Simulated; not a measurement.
Runs of the program on MgS (Niningerite). The structure is cubic, space group Fm-3m (No. 225). Conventional cell: a = 5.203 Å, b = 5.203 Å, c = 5.203 Å, α = 90.00°, β = 90.00°, γ = 90.00°. S (site symmetry m-3m) has 6 Mg at 2.60 Å as nearest neighbours. Mg (site symmetry m-3m) is surrounded by 6 S at 2.60 Å.

| level | gap on the mesh (eV) | pressure (GPa) |
| --- | --- | --- |
| PBE | 2.92 | (a) |
| PBEsol | 2.83 | -1.0 |
| LDA | 2.69 | -3.3 |
| r2SCAN | 3.59 | (b) |

Alike in all rows: task band structure; potentials or basis all-electron LAPW, scalar-relativistic; no spin polarisation; cell as given; k mesh 9 × 9 × 9; cutoff (eV) 184; smearing fermi-dirac 0.05 eV; basis error allowed 0.001 eV/atom.

Question: Fill in the values left out.

Answer: (a) 1.2; (b) 0.0.

Caveats: the mesh misses the band edges, which the band path finds closer together.

Time and hardware: 4 timed runs behind this (inputs of 2 atoms) took 6.7 to 8.3 s of wall time each, on one thread of Arm Neoverse V1. The hosts were shared, and the program was a development build.
